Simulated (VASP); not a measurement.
# ScAl (Pm-3m) in VASP: single point with revPBE

Aim: the single point of ScAl with revPBE.

All numbers are computed with VASP 6.6.1; they aren't measurements. Logs are shortened: lines on timing, memory, paths and dates and some standing lists are left out, and cuts for length are marked.

### 1 Starting point

It takes space group Pm-3m (No. 221, cubic). Conventional cell: a = 3.370 Å, b = 3.370 Å, c = 3.370 Å, α = 90.00°, β = 90.00°, γ = 90.00°. Sc (site symmetry m-3m) has 8 Al at 2.92 Å as nearest neighbours. Al (site symmetry m-3m) is surrounded by 8 Sc at 2.92 Å.

The cell comes from a database or a generator and needn't be the stable form of this composition.

### 2 Single point, revPBE

Contents of INCAR:

```
ALGO = Normal ; EDIFF = 1E-6
ENCUT = 520 ; GGA = RE
ISIF = 2 ; ISMEAR = 0
LASPH = T ; LCHARG = F
LREAL = F ; LWAVE = F
NBANDS = 14 ; NELM = 60
PREC = Accurate ; SIGMA = 0.15
```

Contents of KPOINTS:

```
k-points
0
Gamma
  4 4 4
```

Contents of POSCAR:

```
ScAl
1.0
    3.3703500000      0.0000000000      0.0000000000
    0.0000000000      3.3703500000      0.0000000000
    0.0000000000      0.0000000000      3.3703500000
Sc Al
1 1
Direct
    0.5000000000      0.5000000000      0.5000000000
    0.0000000000      0.0000000000      0.0000000000
```

Potentials or basis: VASP PAW PBE potentials, release 64 (Sc_sv, Al).

Command:

```
cat potpaw_PBE.64/Sc_sv/POTCAR potpaw_PBE.64/Al/POTCAR > POTCAR
mpirun -np 1 vasp_std > vasp.out
```

OUTCAR:

```text
EDIFF = 1E-6
   ENCUT = 520
   GGA = RE
   ISIF = 2
   ISMEAR = 0
   LASPH = T
   LREAL = F
   NELM = 60
   PREC = Accurate

 ion  position               nearest neighbor table
   1  0.500  0.500  0.500-   2 2.92   2 2.92   2 2.92   2 2.92   2 2.92   2 2.92   2 2.92   2 2.92

   2  0.000  0.000  0.000-   1 2.92   1 2.92   1 2.92   1 2.92   1 2.92   1 2.92   1 2.92   1 2.92

  LATTYP: Found a simple cubic cell.
 ALAT       =     3.3703500000

  Lattice vectors:

 A1 = (   3.3703500000,   0.0000000000,   0.0000000000)
 A2 = (   0.0000000000,   3.3703500000,   0.0000000000)
 A3 = (   0.0000000000,   0.0000000000,   3.3703500000)

Analysis of symmetry for initial positions (statically):
=====================================================================
 Subroutine PRICEL returns:
 Original cell was already a primitive cell.

 Routine SETGRP: Setting up the symmetry group for a
 simple cubic supercell.

 Subroutine GETGRP returns: Found 48 space group operations
 (whereof 48 operations were pure point group operations)
 out of a pool of 48 trial point group operations.

The static configuration has the point symmetry O_h .

Analysis of symmetry for dynamics (positions and initial velocities):
=====================================================================
 Subroutine PRICEL returns:
 Original cell was already a primitive cell.

 Routine SETGRP: Setting up the symmetry group for a
 simple cubic supercell.

 Subroutine GETGRP returns: Found 48 space group operations
 (whereof 48 operations were pure point group operations)
 out of a pool of 48 trial point group operations.

The dynamic configuration has the point symmetry O_h .

 Subroutine INISYM returns: Found 48 space group operations
 (whereof 48 operations are pure point group operations),
 and found     1 'primitive' translations

----------------------------------------------------------------------------------------

                                     Primitive cell

  volume of cell :      38.2847

  direct lattice vectors                    reciprocal lattice vectors
     3.370350000  0.000000000  0.000000000     0.296705090  0.000000000  0.000000000
     0.000000000  3.370350000  0.000000000     0.000000000  0.296705090  0.000000000
     0.000000000  0.000000000  3.370350000     0.000000000  0.000000000  0.296705090

  length of vectors
     3.370350000  3.370350000  3.370350000     0.296705090  0.296705090  0.296705090

  position of ions in fractional coordinates (direct lattice)
     0.500000000  0.500000000  0.500000000
     0.000000000  0.000000000  0.000000000

  ion indices of the primitive-cell ions
   primitive index   ion index
                 1           1
                 2           2

----------------------------------------------------------------------------------------

 KPOINTS: k-points

Automatic generation of k-mesh.
 Grid dimensions read from file:
 generate k-points for:    4    4    4

 Generating k-lattice:

  Cartesian coordinates                     Fractional coordinates (reciprocal lattice)
     0.074176272  0.000000000  0.000000000     0.250000000  0.000000000  0.000000000
     0.000000000  0.074176272  0.000000000     0.000000000  0.250000000  0.000000000
     0.000000000  0.000000000  0.074176272     0.000000000  0.000000000  0.250000000

  Length of vectors
     0.074176272  0.074176272  0.074176272

  Shift w.r.t. Gamma in fractional coordinates (k-lattice)
     0.000000000  0.000000000  0.000000000

 Subroutine IBZKPT returns following result:
 ===========================================

 Found     10 irreducible k-points:

 Following reciprocal coordinates:
            Coordinates               Weight
  0.000000  0.000000  0.000000      1.000000
  0.250000  0.000000  0.000000      6.000000
  0.500000  0.000000  0.000000      3.000000
  0.250000  0.250000  0.000000     12.000000
  0.500000  0.250000  0.000000     12.000000
  0.500000  0.500000  0.000000      3.000000
  0.250000  0.250000  0.250000      8.000000
  0.500000  0.250000  0.250000     12.000000
  0.500000  0.500000  0.250000      6.000000
  0.500000  0.500000  0.500000      1.000000
   k-points           NKPTS =     10   k-points in BZ     NKDIM =     10   number of bands    NBANDS=     14
   number of dos      NEDOS =    301   number of ions     NIONS =      2
   total plane-waves  NPLWV =  21952
   dimension x,y,z NGX =    28 NGY =   28 NGZ =   28
   dimension x,y,z NGXF=    56 NGYF=   56 NGZF=   56
   ions per type =               1   1
   NGX,Y,Z   is equivalent  to a cutoff of  13.81, 13.81, 13.81 a.u.
   NGXF,Y,Z  is equivalent  to a cutoff of  27.62, 27.62, 27.62 a.u.
 SYSTEM =  unknown system
   PREC   = accura    normal or accurate (medium, high low for compatibility)
   ISTART =      0    job   : 0-new  1-cont  2-samecut
   ICHARG =      2    charge: 1-file 2-atom 10-const
   ISPIN  =      1    spin polarized calculation?
   LNONCOLLINEAR =      F non collinear calculations
   LSORBIT =      F    spin-orbit coupling
   LASPH  =      T    aspherical Exc in radial PAW
   ENCUT  =  520.0 eV  38.22 Ry    6.18 a.u.   6.27  6.27  6.27*2*pi/ulx,y,z
   NELM   =     60;   NELMIN=  2; NELMDL= -5     # of ELM steps
   EDIFF  = 0.1E-05   stopping-criterion for ELM
   LREAL  =      F    real-space projection
   EDIFFG = 0.1E-04   stopping-criterion for IOM
   NSW    =      0    number of steps for IOM
   IBRION =     -1    ionic relax: 0-MD 1-quasi-New 2-CG
   NFREE  =      0    steps in history (QN), initial steepest desc. (CG)
   ISIF   =      2    stress and relaxation
   ISYM   =      2    0-nonsym 1-usesym 2-fastsym
   POTIM  = 0.5000    time-step for ionic-motion
   TEBEG  =    0.0;   TEEND  =   0.0 temperature during run
   PSTRESS=    0.0 pullay stress
   NELECT =      14.0000    total number of electrons
   NUPDOWN=      -1.0000    fix difference up-down
   EMIN   =  10.00;   EMAX   =-10.00  energy-range for DOS
   EFERMI =   0.00;   METHOD = LEGACY
   ISMEAR =     0;   SIGMA  =   0.15  broadening in eV -4-tet -1-fermi 0-gaus
   EFERMI_NEDOS =   21; number of points for ismear=-14 and -15
   IALGO  =     38    algorithm
   IMIX   =      4    mixing-type and parameters
     AMIX     =   0.40;   BMIX     =  1.00
     AMIX_MAG =   1.60;   BMIX_MAG =  1.00
  volume/ion in A,a.u.               =      19.14       129.18
  Fermi-wavevector in a.u.,A,eV,Ry     =   1.170692  2.212286 18.647041  1.370519
  Thomas-Fermi vector in A             =   2.307146
   LORBIT       =      0    0 simple, 1 ext, 2 COOP (PROOUT), +10 PAW based schemes
   GGA     = RE    functional components
   LHFCALC =     F    Hartree Fock is set to
   AEXX    =    0.0000 exact exchange contribution
   IVDW    =     0    specifies the selected vdW correction
   LEPSILON=     F    determine dielectric tensor
   LRPA    =     F    only Hartree local field effects (RPA)
 non-spin polarized calculation
 Gauss-broadening in eV      SIGMA  =   0.15
  energy-cutoff  :      520.00
  volume of cell :       38.28
 maximum number of plane-waves:      1064
 NGX is ok and might be reduce to    28
   NGX = 13   NGY = 13   NGZ = 13

 number of electron      14.0000002 magnetization

 Free energy of the ion-electron system (eV)
  ---------------------------------------------------
  ext. energy  EPLUGINS =         0.00000000
  ---------------------------------------------------
  free energy    TOTEN  =       -10.44306832 eV

  energy without entropy =      -10.43761980  energy(sigma->0) =      -10.44034406

 E-fermi :   5.9541     XC(G=0): -10.2409

 val. band max:        5.8497075003   @ k =   0.2500   0.0000   0.0000
 cond. band min:       6.2478902106   @ k =   0.2500   0.2500   0.2500
 fundamental gap:      0.3981827104
 Fermi energy:         5.9540575946

 k-point     1 :       0.0000    0.0000    0.0000
  band No.  band energies     occupation
      1     -43.5152      2.00000
      2     -22.0461      2.00000
      3     -22.0461      2.00000
      4     -22.0461      2.00000
      5      -2.3155      2.00000
      6       5.4402      2.00000
      7       5.4402      2.00000
      8       8.7843      0.00000
      9       8.7843      0.00000
     10       8.7843      0.00000
     11       9.8992      0.00000
     12       9.8992      0.00000
     13       9.8992      0.00000
     14      14.6595      0.00000

 k-point     2 :       0.2500    0.0000    0.0000
  band No.  band energies     occupation
      1     -43.5080      2.00000
      2     -22.1343      2.00000
      3     -22.0382      2.00000
      4     -22.0382      2.00000
      5      -1.4464      2.00000
      6       4.2138      2.00000
      7       5.8497      1.67480
      8       7.5262      0.00000
      9       7.5262      0.00000
     10       8.8939      0.00000
     11       9.1115      0.00000
     12      11.7983      0.00000
     13      11.7983      0.00000
     14      13.4000      0.00000

 k-point     3 :       0.5000    0.0000    0.0000
  band No.  band energies     occupation
      1     -43.5008      2.00000
      2     -22.2212      2.00000
      3     -22.0303      2.00000
      4     -22.0303      2.00000
      5       0.4729      2.00000
      6       1.5799      2.00000
      7       6.3732      0.00008
      8       6.8932      0.00000
      9       6.8932      0.00000
     10       9.0084      0.00000
     11       9.8731      0.00000
     12      12.1337      0.00000
     13      14.6991      0.00000
     14      14.6991      0.00000

 k-point     4 :       0.2500    0.2500    0.0000
  band No.  band energies     occupation
      1     -43.5010      2.00000
      2     -22.1268      2.00000
      3     -22.1209      2.00000
      4     -22.0304      2.00000
      5      -0.6649      2.00000
      6       4.6413      2.00000
      7       4.7756      2.00000
      8       6.9136      0.00000
      9       7.5845      0.00000
     10       8.1775      0.00000
     11       9.6429      0.00000
     12      10.5186      0.00000
     13      12.9836      0.00000
     14      13.6429      0.00000

 k-point     5 :       0.5000    0.2500    0.0000
  band No.  band energies     occupation
      1     -43.4939      2.00000
      2     -22.2081      2.00000
      3     -22.1133      2.00000
      4     -22.0226      2.00000
      5       0.8682      2.00000
      6       2.4792      2.00000
      7       5.5337      1.99993
      8       6.4528      0.00000
      9       7.2215      0.00000
     10       8.2128      0.00000
     11       9.7835      0.00000
     12      11.7564      0.00000
     13      12.0585      0.00000
     14      13.9617      0.00000

 k-point     6 :       0.5000    0.5000    0.0000
  band No.  band energies     occupation
      1     -43.4870      2.00000
      2     -22.1950      2.00000
      3     -22.1950      2.00000
      4     -22.0150      2.00000
      5       1.4530      2.00000
      6       4.2655      2.00000
      7       4.2655      2.00000
      8       5.2927      2.00000
      9       7.6246      0.00000
     10       7.6246      0.00000
     11       9.7452      0.00000
     12      11.0053      0.00000
     13      11.1805      0.00000
     14      13.1182      0.00000

 k-point     7 :       0.2500    0.2500    0.2500
  band No.  band energies     occupation
      1     -43.4940      2.00000
      2     -22.1189      2.00000
      3     -22.1113      2.00000
      4     -22.1113      2.00000
      5       0.0443      2.00000
      6       4.8270      2.00000
      7       4.8270      2.00000
      8       6.2479      0.00560
      9       7.3875      0.00000
     10       7.3875      0.00000
     11      10.6644      0.00000
     12      10.8769      0.00000
     13      10.8769      0.00000
     14      14.5578      0.00000

 k-point     8 :       0.5000    0.2500    0.2500
  band No.  band energies     occupation
      1     -43.4871      2.00000
      2     -22.1960      2.00000
      3     -22.1059      2.00000
      4     -22.1018      2.00000
      5       1.3686      2.00000
      6       3.1257      2.00000
      7       4.8251      2.00000
      8       7.0490      0.00000
      9       7.3084      0.00000
     10       7.6086      0.00000
     11       9.9607      0.00000
     12      10.0216      0.00000
     13      12.6210      0.00000
     14      12.9171      0.00000

 k-point     9 :       0.5000    0.5000    0.2500
  band No.  band energies     occupation
      1     -43.4802      2.00000
      2     -22.1839      2.00000
      3     -22.1839      2.00000
      4     -22.0943      2.00000
      5       2.1753      2.00000
      6       3.8968      2.00000
      7       3.8968      2.00000
      8       6.5288      0.00000
      9       8.2387      0.00000
     10       8.2387      0.00000
     11       8.3988      0.00000
     12       9.7788      0.00000
     13      11.0320      0.00000
     14      12.7927      0.00000

 k-point    10 :       0.5000    0.5000    0.5000
  band No.  band energies     occupation
      1     -43.4735      2.00000
      2     -22.1727      2.00000
      3     -22.1727      2.00000
      4     -22.1727      2.00000
      5       3.5797      2.00000
      6       3.5797      2.00000
      7       3.5797      2.00000
      8       5.7759      1.90704
      9       9.0191      0.00000
     10       9.0191      0.00000
     11       9.0191      0.00000
     12       9.8127      0.00000
     13       9.8127      0.00000
     14      12.7875      0.00000

------------------------ aborting loop because EDIFF is reached ----------------------------------------

  FORCE on cell =-STRESS in cart. coord.  units (eV):
  Direction    XX          YY          ZZ          XY          YZ          ZX
  --------------------------------------------------------------------------------------
  -------------------------------------------------------------------------------------
  Total        0.6300811      0.6300811      0.6300811      0.0000000     -0.0000000      0.0000000
  in kB       26.3682917     26.3682917     26.3682917      0.0000000     -0.0000000      0.0000000
  external PRESSURE =      26.3682917 kB  Pullay stress =       0.0000000 kB

 VOLUME and BASIS-vectors are now :
 -----------------------------------------------------------------------------
  energy-cutoff  :      520.00
  volume of cell :       38.28
      direct lattice vectors                 reciprocal lattice vectors
     3.370350000  0.000000000  0.000000000     0.296705090  0.000000000  0.000000000
     0.000000000  3.370350000  0.000000000     0.000000000  0.296705090  0.000000000
     0.000000000  0.000000000  3.370350000     0.000000000  0.000000000  0.296705090

 POSITION                                       TOTAL-FORCE (eV/Angst)
 -----------------------------------------------------------------------------------
      1.68518      1.68518      1.68518         0.000000      0.000000      0.000000
      0.00000      0.00000      0.00000         0.000000      0.000000      0.000000
 -----------------------------------------------------------------------------------
    total drift:                                0.000000      0.000000      0.000000

  FREE ENERGIE OF THE ION-ELECTRON SYSTEM (eV)
  ---------------------------------------------------
  free  energy   TOTEN  =       -10.4430683172 eV

  energy  without entropy=      -10.4376197955  energy(sigma->0) =      -10.44034406
```

Wall time 14 s (1 thread of Intel Xeon Platinum 8259CL at 2.50GHz (Skylake/Cascade Lake), shared host); peak memory 0.15 GiB.

What came out:

```
Free energy            : -10.4431 eV
Pressure               : 2.6 GPa
Band gap on the k mesh : none (metal or under the smearing width)
```

Caveat: the k mesh is coarse (spacing up to 0.47 Å⁻¹), so the values aren't converged; the PAW data sets were made with another functional, which shifts forces and pressure a little.
